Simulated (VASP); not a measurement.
# Gap renormalisation by electron-phonon coupling: ELPH_SELFEN_DELTA in 8 materials

VASP 6.6.1, gap renormalisation by electron-phonon coupling. Wanted: zero-point change of the fundamental gap within 12 %; change of the fundamental gap at 300 K within 12 %.

Each entry is the loosest tested value from which on all tighter ones lie within half of the tolerance of the tightest run of that material's series.

| Material | Functional | Zero-point change of the fundamental gap: ELPH_SELFEN_DELTA | Change of the fundamental gap at 300 K: ELPH_SELFEN_DELTA |
|---|---|---|---|
| GaP (F-43m) | LDA | 0.05 | 0.05 |
| BN (F-43m) | PBE | 0.05 | 0.05 |
| GaAs (F-43m) | PBE | 0.05 | 0.05 |
| MgO (Fm-3m) | LDA | 0.05 | 0.05 |
| Si (Fd-3m) | PBEsol | 0.1 | 0.1 |
| C (Fd-3m) | PBEsol | 0.1 | 0.1 |
| SiC (P6_3mc) | PBE | 0.1 | 0.1 |
| SiC (F-43m) | PBEsol | 0.1 | 0.05 |

Time and hardware: 8 timed runs behind this (inputs of 2 to 4 atoms) took 63 min to 12 h of wall time each (median 6 h), on 8 MPI ranks of various AMD EPYC and Intel Xeon processors. The hosts were shared with other jobs, which can slow a run.
